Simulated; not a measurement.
Computed with DFT PBE, scalar-relativistic, plane waves, PAW, and for the lanthanide a 4f-in-core norm-conserving potential. All cells share a 690 eV cutoff and Γ-centred k meshes spaced about 0.3 Å⁻¹ or finer (0.25 for metals, 2π included). No spin polarisation in the final relaxations.

Temperature and zero-point effects are left out. All come from trial cells, and lower structures may exist.

Question: Order these relaxed structures of HoPt2 by energy, lowest first, with the energy over the lowest of them.
A.

```cif
data_structure
_symmetry_space_group_name_H-M 'Fd-3m:1'
_symmetry_Int_Tables_number 227
_cell_length_a 7.6654
_cell_length_b 7.6654
_cell_length_c 7.6654
_cell_angle_alpha 90.000
_cell_angle_beta 90.000
_cell_angle_gamma 90.000
_cell_volume 450.40
loop_
_atom_site_label
_atom_site_type_symbol
_atom_site_symmetry_multiplicity
_atom_site_Wyckoff_symbol
_atom_site_fract_x
_atom_site_fract_y
_atom_site_fract_z
_atom_site_occupancy
Ho1 Ho 8 b 0.00000 0.00000 0.50000 1
Pt1 Pt 16 c 0.12500 0.12500 0.12500 1
```

B.

```cif
data_structure
_symmetry_space_group_name_H-M 'Immm'
_symmetry_Int_Tables_number 71
_cell_length_a 3.1408
_cell_length_b 3.9463
_cell_length_c 9.1098
_cell_angle_alpha 90.000
_cell_angle_beta 90.000
_cell_angle_gamma 90.000
_cell_volume 112.91
loop_
_atom_site_label
_atom_site_type_symbol
_atom_site_symmetry_multiplicity
_atom_site_Wyckoff_symbol
_atom_site_fract_x
_atom_site_fract_y
_atom_site_fract_z
_atom_site_occupancy
Ho1 Ho 2 a 0.00000 0.00000 0.00000 1
Pt1 Pt 4 i 0.00000 0.00000 0.66791 1
```

C.

```cif
data_structure
_symmetry_space_group_name_H-M 'P6/mmm'
_symmetry_Int_Tables_number 191
_cell_length_a 4.4343
_cell_length_b 4.4343
_cell_length_c 3.6391
_cell_angle_alpha 90.000
_cell_angle_beta 90.000
_cell_angle_gamma 120.000
_cell_volume 61.97
loop_
_atom_site_label
_atom_site_type_symbol
_atom_site_symmetry_multiplicity
_atom_site_Wyckoff_symbol
_atom_site_fract_x
_atom_site_fract_y
_atom_site_fract_z
_atom_site_occupancy
Ho1 Ho 1 b 0.00000 0.00000 0.50000 1
Pt1 Pt 2 c 0.33333 0.66667 0.00000 1
```

Answer: A (0 meV/atom), C (150 meV/atom), B (212 meV/atom). Forms: A cubic Laves (C15) type, Fd-3m; C P6/mmm; B Immm. Counting all near atoms (those within 1.25 times the shortest distance at each site; a plus sign parts nearer from farther groups): A has Ho 16, Pt 6+6; C has Ho 12+2, Pt 3+6; B has Ho 12, Pt 12.

Spin–orbit coupling, which can matter for Pt, is left out. The Fd-3m cell has imaginary phonons, to 43i cm⁻¹ on its k mesh, which in a cell without a gap can be an artefact. Without a clear test, and held by symmetry: P6/mmm and Immm. The Fd-3m cell has the structure into which a cell as deposited in COD relaxes. Some structure types and database cells were kept out of the candidates from the start, so a known form may be missing.

The lanthanide is trivalent by construction, without f bands, f moments or other valences.

Timing: 8 of the runs behind this (PBE cell relaxation; inputs of 3 to 6 atoms) needed 16 s to 4.6 min of wall time each (median 53 s), on one thread of Arm Neoverse V2. Launch command: `dft run input.yaml --threads 1 --pin off --max-ram 2816MiB --backend cpu --events-out ev --progress --plain --runs-dir out`. The hosts were shared with other jobs. The program was a development build.
